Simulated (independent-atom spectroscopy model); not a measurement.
## Mn₃AgN: photoelectron survey

Material: Mn₃AgN, density 7.331 g/cm³ (from a cell in the Crystallography Open Database). Simulated survey. Each area is atoms × Dirac-Hartree-Slater cross section × dipole angular factor (unpolarised light) × TPP-2M mean free path, with flat transmission and tabulated elemental binding energies, so there are no chemical shifts. The TPP-2M gap parameter is set to 0, which shortens the paths if the solid is an insulator. At this photon energy non-dipole terms are ignored and TPP-2M is extrapolated. Listed are full shells bound by more than 14 eV, with kinetic energy above 150 eV and area above 1 % of the strongest (a doublet is listed only if both partners pass the cuts on binding and kinetic energy, and then whole if its stronger partner passes 1 %); Auger lines and the 2s levels of N, O and F are left out, and shallow levels are bands in real solids.

Conditions: photon energy 2984.3 eV, 60° between source and analyser.

Peaks as binding energy (eV) (assignment, relative intensity): 47.2 (Mn 3p, 21.1), 58.3 (Ag 4p3/2, 11.0), 63.7 (Ag 4p1/2, 5.9), 82.3 (Mn 3s, 17.1), 97.0 (Ag 4s, 6.4), 368.3 (Ag 3d5/2, 37.0), 374.0 (Ag 3d3/2, 25.9), 401.6 (N 1s, 7.7), 573.0 (Ag 3p3/2, 58.6), 603.8 (Ag 3p1/2, 30.7), 638.7 (Mn 2p3/2, 100.0), 649.9 (Mn 2p1/2, 52.3), 719.0 (Ag 3s, 26.7), 769.1 (Mn 2s, 94.9).

Q: How do the shares of the listed intensity compare with the atomic fractions?

A: Mn: 57.6 % of the intensity, 60.0 % of the atoms; Ag: 40.8 % of the intensity, 20.0 % of the atoms; N: 1.6 % of the intensity, 20.0 % of the atoms. Subshell cross sections and mean free paths differ from peak to peak.
